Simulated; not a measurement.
Does InGa2As3 in Cmc2_1 form from GaAs and InAs?

Plane-wave DFT with scalar-relativistic PAW potentials, cutoff 420 eV, Γ-centred meshes chosen by cell and gap, Gaussian smearing with energies taken to zero width. Every cell was relaxed (cell and atoms) in a run of its own, within the symmetry of its start. Functional: PBEsol.

The ternary relaxed to Cmc2_1, 12 atoms in the computed cell, a = 12.262 Å, b = 7.082 Å, c = 6.725 Å; sites (symmetry × multiplicity) In m.. × 4, Ga 1 × 8, As 1 × 8 + m.. × 4.

Total energies hold large constants for each element; a whole number of eV per atom of each element is taken off below, which cancels in a balanced reaction.

```csv
compound,lowest structure computed,structures tried,V (Å³/atom),gap on mesh (eV),"E (eV per formula unit, common shift removed)"
InGa2As3,Cmc2_1,1,24.33,0.14,-2.4626
GaAs,F-43m,2,22.64,0.43,-0.8589
InAs,F-43m,3,28.19,0.00,-0.8285
```

Task: Balance the reaction and work out its energy at 0 K.

Result: The balance is 2 GaAs + InAs → InGa2As3. ΔE = 0.084 eV per formula unit, 14.0 meV/atom, and the volume changes by -0.7 %. This form of the ternary lies above these binaries, so at 0 K it is at best metastable, by at least this much: a few tens of meV per atom are within reach of entropy at synthesis temperatures (k_BT is 86 meV at 1000 K), though mixing entropy favours a disordered solid solution, not this ordered cell. A lower form of a binary that wasn't tried would raise the value, and a lower form of the ternary would lower it.

Cost: 3 timed runs behind this (PBEsol cell relaxation; inputs of 2 to 12 atoms) took 6.9 s to 6.4 min of wall time each, on 1 to 4 threads of various AMD EPYC and Intel Xeon processors. Launch command of the longest: `dft run input.yaml --threads 2 --pin off --max-ram 5120MiB --backend cpu --events-out ev --progress --plain --runs-dir out`. The hosts were shared with other jobs. The program was a development build.
